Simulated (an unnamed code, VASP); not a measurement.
Given: the input of a run of VASP 6.6.1 on SnS2 (Berndtite-2T).

INCAR

```
  PREC = Accurate
  ENCUT = 520
  EDIFF = 1E-7
  ISMEAR = 0
  SIGMA = 0.024
  LREAL = False
  LASPH = True
  NELM = 80
  ALGO = Normal
  ISIF = 2
  LWAVE = False
  LCHARG = False
  GGA = PE
```

KPOINTS

```
regular mesh
0
Gamma
  8 8 5
```

File POSCAR:

```
SnS2
1.0
    3.6390000000      0.0000000000      0.0000000000
   -1.8195000000      3.1514664444      0.0000000000
    0.0000000000      0.0000000000      5.8680000000
Sn S
1 2
Direct
    0.0000000000      0.0000000000      0.0000000000
    0.6666666667      0.3333333333      0.7500000000
    0.3333333333      0.6666666667      0.2500000000
```

Potentials or basis: VASP PAW PBE potentials, release 64 (Sn_d, S).

Command:

```sh
$ cat potpaw_PBE.64/Sn_d/POTCAR potpaw_PBE.64/S/POTCAR > POTCAR
$ mpirun -np 1 vasp_std > vasp.out
```

Translate it to the unnamed code. Potentials there: unnamed-code PAW.

As run (the cutoff follows the program's own potentials):

Contents of input.yaml:

```yaml
crystal:
  lattice:
    - [3.639, 0.0, 0.0]
    - [-1.8195, 3.1514664444, 0.0]
    - [0.0, 0.0, 5.868]
  atoms:
    - { symbol: Sn, position: [0.0, 0.0, 0.0] }
    - { symbol: S, position: [0.6666666667, 0.3333333333, 0.75] }
    - { symbol: S, position: [0.3333333333, 0.6666666667, 0.25] }
hamiltonian:
  xc: pbe
  pseudopotentials: { kind: paw }
kpoints:
  mp_grid: { grid: [8, 8, 5] }
scf:
  occupations: { method: gaussian, width: 0.024 }
output:
  forces: true
  stress: true
  eigenvalues: true
```

Potentials or basis: unnamed-code PAW.

Launch:

```console
$ dft run input.yaml --threads 2 --pin off --max-ram 5632MiB --backend cpu --events-out ev --progress --plain --runs-dir out
```

Both were run:

|  | VASP | unnamed code | unnamed code less VASP |
| --- | --- | --- | --- |
| gap on the k mesh at the Fermi level (eV) | 1.48 | 1.46 | -0.014 |
| least direct gap on the mesh (eV) | 1.95 | 1.95 | 0.000 |
| pressure (GPa) | 4.2 | 4.3 | +0.14 |
| largest component of the traceless stress (GPa) | 0.23 | 0.26 | +0.026 |
| rms of the force components (eV/Å) | 0.114 | 0.117 | +0.0035 |

Atom by atom the forces differ by 0.004 eV/Å (rms over components).

Caveats: spin-orbit coupling is left out, which moves the levels of the heavy elements; this functional lacks dispersion, which binds the layers, so the pressure and a relaxed spacing across them are unreliable; an odd mesh through Γ misses points on the zone boundary, where band edges often lie (VASP); odd divisions of the mesh miss points on the zone boundary, where band edges often lie, so the gap on the mesh can be too wide (unnamed code).

Run times:

|  | VASP | unnamed code |
| --- | --- | --- |
| wall time | not given | 6.1 s |
| run on | 1 core | 2 threads |
| processor | Intel Xeon Platinum 8488C (Sapphire Rapids) | Intel Xeon at 2.5 GHz (Skylake/Cascade Lake) |
| launch command | `mpirun -np 1 vasp_std > vasp.out` | `dft run input.yaml --threads 2 --pin off --max-ram 5632MiB --backend cpu --events-out ev --progress --plain --runs-dir out` |

Each time is that of a single run on a host shared with other jobs, which can slow it. A run may also have computed things that aren't shown. The unnamed code was a development build.
